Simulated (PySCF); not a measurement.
# NbB2 (P6/mmm) in PySCF: density of states with PBEsol

Aim: the density of states of NbB2 with PBEsol.

Program: PySCF 2.14.0. These are calculated values, not measurements. Logs are shortened: lines on timing, memory, paths and dates and some standing lists are left out, and cuts for length are marked.

## 1. Starting point

It takes space group P6/mmm (No. 191, hexagonal). Conventional cell: a = 3.086 Å, b = 3.086 Å, c = 3.306 Å, α = 90.00°, β = 90.00°, γ = 120.00°. Nb (site symmetry 6/mmm) has 12 B at 2.43 Å as nearest neighbours. B (site symmetry -6m2) has 3 B at 1.78 Å as nearest neighbours.

## 2. Density of states, PBEsol

File run.py:

```python
import json
import numpy as np
from pyscf.pbc import gto, scf, dft, df

cell = gto.Cell()
cell.a = '''
  3.0860000000    0.0000000000    0.0000000000
 -1.5430000000    2.6725543961    0.0000000000
  0.0000000000    0.0000000000    3.3060000000'''
cell.atom = '''
Nb   0.0000000000    0.0000000000    0.0000000000
B    1.5430000002    0.8908514653    1.6530000000
B   -0.0000000002    1.7817029308    1.6530000000'''
cell.unit = 'A'
cell.basis = {'B': 'DZVP-MOLOPT-SR-GTH-q3', 'Nb': 'DZVP-MOLOPT-SR-GTH-q13'}
cell.pseudo = {'B': 'GTH-PBE-q3', 'Nb': 'GTH-PBE-q13'}
cell.ke_cutoff = 103  # hartree
cell.exp_to_discard = 0.02
cell.precision = 1e-08
cell.space_group_symmetry = True
cell.symmorphic = False
cell.max_memory = 5880  # MB
cell.verbose = 4
cell.build()

res = {}
kpts = cell.make_kpts([10, 10, 8], space_group_symmetry=True, time_reversal_symmetry=True)
cell.space_group_symmetry = False  # the mesh holds the operations; no search on the supercells of the integral code
mf = dft.KRKS(cell, kpts, xc='pbesol')
mf = mf.multigrid_numint()
mf = mf.smearing(sigma=0.00183747, method='fermi')  # hartree
mf.conv_tol = 1e-07
mf.max_cycle = 60

mf.kernel()
res.update(converged=bool(mf.converged), e_tot=mf.e_tot, nelec=cell.nelectron, nao=cell.nao, mesh=list(map(int, cell.mesh)), a=cell.lattice_vectors().tolist(), coords=cell.atom_coords().tolist(),
           mo_energy=[np.real(x).tolist() for x in mf.mo_energy], mo_occ=[np.real(x).tolist() for x in mf.mo_occ])
res.update(e_free=mf.e_free, e_zero=mf.e_zero)
res.update(kpts=kpts.kpts_scaled_ibz.tolist(), weights=kpts.weights_ibz.tolist())
res['parts'] = {k: float(np.real(v)) for k, v in mf.scf_summary.items() if np.isscalar(v)}
json.dump(res, open('results.json', 'w'))
if not mf.converged:
    raise SystemExit('SCF not converged')

print('levels (eV)')
for i, kp in enumerate(res['kpts'][:40]):
    print('k %7.4f %7.4f %7.4f  ' % tuple(kp), ' '.join('%.3f' % (x * 27.211386) for x in res['mo_energy'][i][:15]))

mf = mf.to_khf()  # unfold to the whole mesh
kpts = mf.kpts
# Mulliken populations
dm, s = np.asarray(mf.make_rdm1()), np.asarray(mf.get_ovlp())
sites = cell.aoslice_by_atom()[:, 2:]
tot = np.einsum('kij,kji->i', dm, s).real / len(kpts)
res['mulliken'] = [cell.atom_charge(i) - tot[a0:a1].sum() for i, (a0, a1) in enumerate(sites)]
print('Mulliken charges', np.round(res['mulliken'], 5))

# density of states, Gaussians of 0.15 eV
e = np.asarray(mf.mo_energy).real.reshape(1, -1) * 27.211386
ef = mf.get_fermi()
ef = np.max(ef) * 27.211386
x = np.arange(-15, 10.01, 0.1) + round(ef, 1)
dos = np.exp(-((x[:, None, None] - e) / 0.15) ** 2 / 2).sum(-1).T / (0.15 * np.sqrt(2 * np.pi) * len(kpts)) * 2
res.update(dos_e=x.tolist(), dos=dos.tolist())
for a, b in zip(x[::5], dos.T[::5]):
    print('%8.2f' % a, ' '.join('%9.4f' % y for y in b))

# density on a uniform mesh
grids = dft.gen_grid.UniformGrids(cell)
grids.mesh = [17, 17, 19]
grids.build()
ni = dft.numint.KNumInt()
rho = [ni.get_rho(cell, x, grids, kpts) for x in [dm]]
np.save('rho.npy', np.reshape(rho, (-1, *grids.mesh)))
res['done'] = True
json.dump(res, open('results.json', 'w'))
```

Potentials or basis: DZVP-MOLOPT-SR/GTH-PBE (potentials made for PBE).

Launch:

```
$ OMP_NUM_THREADS=4 python -u run.py > log
```

What it wrote:

```text
pyscf/pbc/gto/cell.py:1403: UserWarning: Electron number 19 and spin 0 are not consistent in cell

  warnings.warn('Electron number %d and spin %d are not consistent '
Discarded 0 diffused primitive functions, 0 contracted functions

PySCF version 2.14.0

[INPUT] verbose = 4
[INPUT] num. atoms = 3
[INPUT] num. electrons = 19
[INPUT] charge = 0
[INPUT] spin (= nelec alpha-beta = 2S) = 0
[INPUT] symmetry False subgroup None
[INPUT] Mole.unit = A
[INPUT] Symbol           X                Y                Z      unit          X                Y                Z       unit  Magmom
[INPUT]  1 Nb     0.000000000000   0.000000000000   0.000000000000 AA    0.000000000000   0.000000000000   0.000000000000 Bohr   0.0
[INPUT]  2 B      1.543000000200   0.890851465300   1.653000000000 AA    2.915847410582   1.683465287084   3.123717283906 Bohr   0.0
[INPUT]  3 B     -0.000000000200   1.781702930800   1.653000000000 AA   -0.000000000378   3.366930574547   3.123717283906 Bohr   0.0

nuclear repulsion = -57.307114064277
number of shells = 10
number of NR pGTOs = 184
number of NR cGTOs = 52
basis = {'B': 'DZVP-MOLOPT-SR-GTH-q3', 'Nb': 'DZVP-MOLOPT-SR-GTH-q13'}
ecp = {}
lattice vectors  a1 [5.831694820, 0.000000000, 0.000000000]
                 a2 [-2.915847410, 5.050395862, 0.000000000]
                 a3 [0.000000000, 0.000000000, 6.247434568]
dimension = 3
low_dim_ft_type = None
Cell volume = 184.002
exp_to_discard = 0.02
rcut = 35.611467091182114 (nimgs = [8 8 6])
precision = 1e-08
pseudo = {'B': 'GTH-PBE-q3', 'Nb': 'GTH-PBE-q13'}
ke_cutoff = 103
    = [29 29 31] mesh (26071 PWs)
[Cell] Point group symbol:  6/mmm
time reversal: False
k-points in IBZ                         weights
  0:  0.000000,  0.000000,  0.000000    1/800
  1:  0.000000,  0.000000,  0.500000    1/800
  2:  0.000000,  0.000000,  0.625000    2/800
  3:  0.000000,  0.000000,  0.750000    2/800
  4:  0.000000,  0.000000,  0.875000    2/800
  5:  0.500000,  0.500000,  0.000000    3/800
[... 62 lines left out ...]
 68:  0.900000,  0.900000,  0.750000    12/800
 69:  0.900000,  0.900000,  0.875000    12/800

******** <class 'pyscf.pbc.scf.smearing.SmearingKsymAdaptedKRKS'> ********
method = SmearingKsymAdaptedKRKS
initial guess = minao
damping factor = 0
level_shift factor = 0
DIIS = <class 'pyscf.scf.diis.CDIIS'>
diis_start_cycle = 1
diis_space = 8
diis_damp = 0
SCF conv_tol = 1e-07
SCF conv_tol_grad = None
SCF max_cycles = 60
direct_scf = True
direct_scf_tol = 1e-13

******** PBC SCF flags ********
N kpts (BZ) = 800
N kpts (IBZ) = 70
Exchange divergence treatment (exxdiv) = ewald
    madelung (= occupied orbital energy shift) = 0.054065962410623725
    Total energy shift due to Ewald probe charge = -1/2 * Nelec*madelung = -0.513626642901
DF object = <pyscf.pbc.df.fft.FFTDF object>
XC functionals = pbesol
small_rho_cutoff = 0
Uniform grid, mesh = [29 29 31]
Set gradient conv threshold to 0.000316228
nelec by numeric integration = 18.99999999999995
init E= -63.2737215782478
    sigma = 0.00183747  Optimized mu = 0.718422997419  entropy = 0.118837032933
nelec by numeric integration = 18.999999999988557
    Total E(T) = -62.7260726271657  Free energy = -62.7262909866486  E0 = -62.7261818069071
cycle= 1 E= -62.7260726271657  delta_E= 0.548  |g|= 3.89  |ddm|= 40.3
    sigma = 0.00183747  Optimized mu = 0.649182156966  entropy = 0.125040727894
nelec by numeric integration = 18.99999999999417
    Total E(T) = -62.4401004025918  Free energy = -62.4403301611781  E0 = -62.4402152818849
cycle= 2 E= -62.4401004025918  delta_E= 0.286  |g|= 9.16  |ddm|= 25.8
    sigma = 0.00183747  Optimized mu = 0.695187064686  entropy = 0.174557666925
nelec by numeric integration = 18.99999999999434
    Total E(T) = -62.7779433334879  Free energy = -62.7782640779642  E0 = -62.7781037057261
cycle= 3 E= -62.7779433334879  delta_E= -0.338  |g|= 0.556  |ddm|= 17.7
    sigma = 0.00183747  Optimized mu = 0.694578940582  entropy = 0.197924213864
nelec by numeric integration = 18.999999999993424
    Total E(T) = -62.7791235794278  Free energy = -62.7794872592331  E0 = -62.7793054193304
cycle= 4 E= -62.7791235794278  delta_E= -0.00118  |g|= 0.244  |ddm|= 2.93
    sigma = 0.00183747  Optimized mu = 0.694528192713  entropy = 0.193389209902
nelec by numeric integration = 18.999999999993396
    Total E(T) = -62.7794036000638  Free energy = -62.7797589469353  E0 = -62.7795812734996
cycle= 5 E= -62.7794036000638  delta_E= -0.00028  |g|= 0.0121  |ddm|= 0.887
    sigma = 0.00183747  Optimized mu = 0.694561942043  entropy = 0.192921394495
nelec by numeric integration = 18.99999999999339
    Total E(T) = -62.7794051259753  Free energy = -62.77975961325  E0 = -62.7795823696127
cycle= 6 E= -62.7794051259753  delta_E= -1.53e-06  |g|= 0.000591  |ddm|= 0.0463
    sigma = 0.00183747  Optimized mu = 0.694565546675  entropy = 0.19292868699
nelec by numeric integration = 18.999999999993392
    Total E(T) = -62.779405114987  Free energy = -62.7797596156615  E0 = -62.7795823653243
cycle= 7 E= -62.779405114987  delta_E= 1.1e-08  |g|= 3.31e-05  |ddm|= 0.00427
    sigma = 0.00183747  Optimized mu = 0.694565728224  entropy = 0.192925262153
nelec by numeric integration = 18.999999999993396
    Total E(T) = -62.7794051212684  Free energy = -62.7797596156498  E0 = -62.7795823684591
Extra cycle  E= -62.7794051212684  delta_E= -6.28e-09  |g|= 6.73e-05  |ddm|= 0.000235
converged SCF energy = -62.7794051212684
levels (eV)
k  0.0000  0.0000  0.0000   -38.353 -13.439 -12.943 -12.943 4.511 14.517 14.544 14.544 15.716 20.213 20.213 22.136 22.136 23.241 23.241
k  0.0000  0.0000  0.5000   -38.330 -13.815 -12.911 -12.911 6.897 10.212 16.918 16.918 17.105 17.105 17.749 17.749 19.574 23.286 26.692
k  0.0000  0.0000  0.6250   -38.334 -13.762 -12.916 -12.916 6.369 10.887 16.088 16.088 17.379 17.379 18.818 18.818 18.968 23.339 26.695
k  0.0000  0.0000  0.7500   -38.342 -13.631 -12.927 -12.927 5.462 12.236 15.246 15.246 17.725 18.171 18.171 20.303 20.303 23.481 26.695
k  0.0000  0.0000  0.8750   -38.350 -13.496 -12.938 -12.938 4.767 13.636 14.721 14.721 16.496 19.353 19.353 21.591 21.591 23.656 24.497
k  0.5000  0.5000  0.0000   -38.262 -13.726 -13.303 -13.124 8.279 9.081 13.594 14.354 14.622 19.250 20.653 21.581 22.231 25.424 26.451
[... 32 lines left out ...]
k  0.8000  0.7000  0.7500   -38.251 -13.572 -13.469 -13.237 7.901 10.233 12.052 14.356 14.983 19.293 21.644 21.772 23.869 24.761 28.087
k  0.8000  0.7000  0.8750   -38.259 -13.592 -13.352 -13.253 7.904 10.321 12.030 14.224 15.819 18.131 19.954 21.915 24.066 25.574 28.028
Mulliken charges [ 0.00957 -0.00478 -0.00478]

WARN: Occupied band above Fermi level:
k=99, mo_e=[-1.406938 -0.502204 -0.489563 -0.478877  0.254866  0.44126   0.466143
  0.506011  0.572131  0.694307  0.738209  0.780213  0.824393  0.945661
  0.988216  1.0298    1.133242  1.179798  1.268881  1.359788  1.378281
  1.549499  1.583767  1.742024  1.778068  1.818873  1.850405  1.905729
  1.927824  2.011958  2.068316  2.190194  2.210566  2.283137  2.377418
  2.392213  2.538115  2.585563  2.625193  2.784028  2.862227  2.929138
  2.998882  3.089103  3.146415  3.281779  3.513307  3.990195  3.997197
  6.419621  6.440193 18.945262], mo_occ=[2.      2.      2.      2.      2.      2.      2.      2.      2.
 1.07019 0.      0.      0.      0.      0.      0.      0.      0.
 0.      0.      0.      0.      0.      0.      0.      0.      0.
 0.      0.      0.      0.      0.      0.      0.      0.      0.
 0.      0.      0.      0.      0.      0.      0.      0.      0.
 0.      0.      0.      0.      0.      0.      0.     ]

WARN: Occupied band above Fermi level:
k=101, mo_e=[-1.406938 -0.502204 -0.489563 -0.478877  0.254866  0.44126   0.466143
  0.506011  0.572131  0.694307  0.738209  0.780213  0.824393  0.945661
  0.988216  1.0298    1.133242  1.179798  1.268881  1.359788  1.378281
  1.549499  1.583767  1.742024  1.778068  1.818873  1.850405  1.905729
  1.927824  2.011958  2.068316  2.190194  2.210566  2.283137  2.377418
  2.392213  2.538115  2.585563  2.625193  2.784028  2.862227  2.929138
  2.998882  3.089103  3.146415  3.281779  3.513307  3.990195  3.997197
  6.419621  6.440193 18.945262], mo_occ=[2.      2.      2.      2.      2.      2.      2.      2.      2.
 1.07019 0.      0.      0.      0.      0.      0.      0.      0.
 0.      0.      0.      0.      0.      0.      0.      0.      0.
 0.      0.      0.      0.      0.      0.      0.      0.      0.
 0.      0.      0.      0.      0.      0.      0.      0.      0.
 0.      0.      0.      0.      0.      0.      0.     ]

WARN: Occupied band above Fermi level:
k=139, mo_e=[-1.406938 -0.502204 -0.489563 -0.478877  0.254866  0.44126   0.466143
  0.506011  0.572131  0.694307  0.738209  0.780213  0.824393  0.945661
  0.988216  1.0298    1.133242  1.179798  1.268881  1.359788  1.378281
  1.549499  1.583767  1.742024  1.778068  1.818873  1.850405  1.905729
  1.927824  2.011958  2.068316  2.190194  2.210566  2.283137  2.377418
  2.392213  2.538115  2.585563  2.625193  2.784028  2.862227  2.929138
  2.998882  3.089103  3.146415  3.281779  3.513307  3.990195  3.997197
  6.419621  6.440193 18.945262], mo_occ=[2.      2.      2.      2.      2.      2.      2.      2.      2.
 1.07019 0.      0.      0.      0.      0.      0.      0.      0.
 0.      0.      0.      0.      0.      0.      0.      0.      0.
 0.      0.      0.      0.      0.      0.      0.      0.      0.
 0.      0.      0.      0.      0.      0.      0.      0.      0.
 0.      0.      0.      0.      0.      0.      0.     ]

WARN: Occupied band above Fermi level:
k=141, mo_e=[-1.406938 -0.502204 -0.489563 -0.478877  0.254866  0.44126   0.466143
  0.506011  0.572131  0.694307  0.738209  0.780213  0.824393  0.945661
  0.988216  1.0298    1.133242  1.179798  1.268881  1.359788  1.378281
  1.549499  1.583767  1.742024  1.778068  1.818873  1.850405  1.905729
  1.927824  2.011958  2.068316  2.190194  2.210566  2.283137  2.377418
  2.392213  2.538115  2.585563  2.625193  2.784028  2.862227  2.929138
  2.998882  3.089103  3.146415  3.281779  3.513307  3.990195  3.997197
  6.419621  6.440193 18.945262], mo_occ=[2.      2.      2.      2.      2.      2.      2.      2.      2.
 1.07019 0.      0.      0.      0.      0.      0.      0.      0.
 0.      0.      0.      0.      0.      0.      0.      0.      0.
 0.      0.      0.      0.      0.      0.      0.      0.      0.
 0.      0.      0.      0.      0.      0.      0.      0.      0.
 0.      0.      0.      0.      0.      0.      0.     ]

WARN: Occupied band above Fermi level:
k=171, mo_e=[-1.406938 -0.502204 -0.489563 -0.478877  0.254866  0.44126   0.466143
  0.506011  0.572131  0.694307  0.738209  0.780213  0.824393  0.945661
  0.988216  1.0298    1.133242  1.179798  1.268881  1.359788  1.378281
  1.549499  1.583767  1.742024  1.778068  1.818873  1.850405  1.905729
  1.927824  2.011958  2.068316  2.190194  2.210566  2.283137  2.377418
  2.392213  2.538115  2.585563  2.625193  2.784028  2.862227  2.929138
  2.998882  3.089103  3.146415  3.281779  3.513307  3.990195  3.997197
  6.419621  6.440193 18.945262], mo_occ=[2.      2.      2.      2.      2.      2.      2.      2.      2.
 1.07019 0.      0.      0.      0.      0.      0.      0.      0.
 0.      0.      0.      0.      0.      0.      0.      0.      0.
 0.      0.      0.      0.      0.      0.      0.      0.      0.
 0.      0.      0.      0.      0.      0.      0.      0.      0.
 0.      0.      0.      0.      0.      0.      0.     ]
[... 286 lines left out ...]
    3.90    0.0000
    4.40    0.0100
    4.90    0.1173
    5.40    0.2120
    5.90    0.3200
    6.40    0.3805
[... 43 lines left out ...]
   28.40    1.0029
   28.90    1.7341
```

Run time: 13 min. Hardware: 4 threads of AMD EPYC (Zen 3), shared host; peak memory 5.5 GiB.

Results:

```yaml
Free_energy: -1708.3243 eV
Band_gap_on_the_k_mesh: none (metal or under the smearing width)
Mulliken_charges: Nb +0.01; B -0.00 e
```

States per cell in windows of 1 eV (zero at the Fermi level; states under -8 eV left out):
```
from (eV)  total
     -8.0   0.61
     -7.0   1.16
     -6.0   1.41
     -5.0   2.10
     -4.0   1.13
     -3.0   0.39
     -2.0   0.35
     -1.0   0.78
      0.0   1.23
      1.0   1.36
      2.0   1.90
      3.0   1.26
      4.0   0.83
      5.0   1.47
      6.0   1.14
      7.0   1.27
```

Caveat: Mulliken charges move with the basis; the basis of atomic orbitals isn't converged, which shifts pressures, moduli and gaps.
